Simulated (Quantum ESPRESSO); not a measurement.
## BiClO: dielectric tensor and Born charges under several settings

```
CELL_PARAMETERS angstrom
3.88551 0.00000 0.00000
0.00000 3.88551 0.00000
0.00000 0.00000 7.34890
ATOMIC_POSITIONS crystal
Bi 0.00000 0.50000 0.67096
Bi 0.50000 0.00000 0.32904
Cl 0.50000 0.00000 0.85280
Cl 0.00000 0.50000 0.14720
O 0.50000 0.50000 0.50000
O 0.00000 0.00000 0.50000
```

All runs used Quantum ESPRESSO 7.5; k mesh 4 × 4 × 2, shifted; given cell; no spin polarisation; cutoff 1143 eV; occupations smeared at first, fixed for the response.

```tsv
level	potentials	pressure (GPa)	ε∞ (diagonal)	Born charge of atom 1 (e)
LDA	PseudoDojo 0.4.1 SR LDA standard	-2.8	6.75, 6.75, 5.29	4.78
PBEsol	PseudoDojo 0.4.1 SR PBEsol standard	?	?	?
WC	PseudoDojo 0.4.1 SR PBE standard	0.6	6.72, 6.72, 5.25	4.77
BLYP	PseudoDojo 0.4.1 SR PBE standard	9.2	6.40, 6.40, 5.01	4.76
AM05	PseudoDojo 0.4.1 SR PBE standard	1.1	6.66, 6.66, 5.19	4.78
```

Q: What stands in the row left open?

A: Pressure 0.2 GPa; ε∞ 6.69, 6.69, 5.24; Born charge of atom 1 4.77 e.

Caveats: the potentials were made for another functional, which shifts forces and pressure (some runs); the cell is more than 3 GPa from zero pressure, which shifts response properties (some runs).

Time and hardware: 5 timed runs behind this (inputs of 6 atoms) took 13 to 15 min of wall time each (median 14 min), on one thread of Intel Xeon at 2.5 GHz (Skylake/Cascade Lake). The hosts were shared with other jobs.
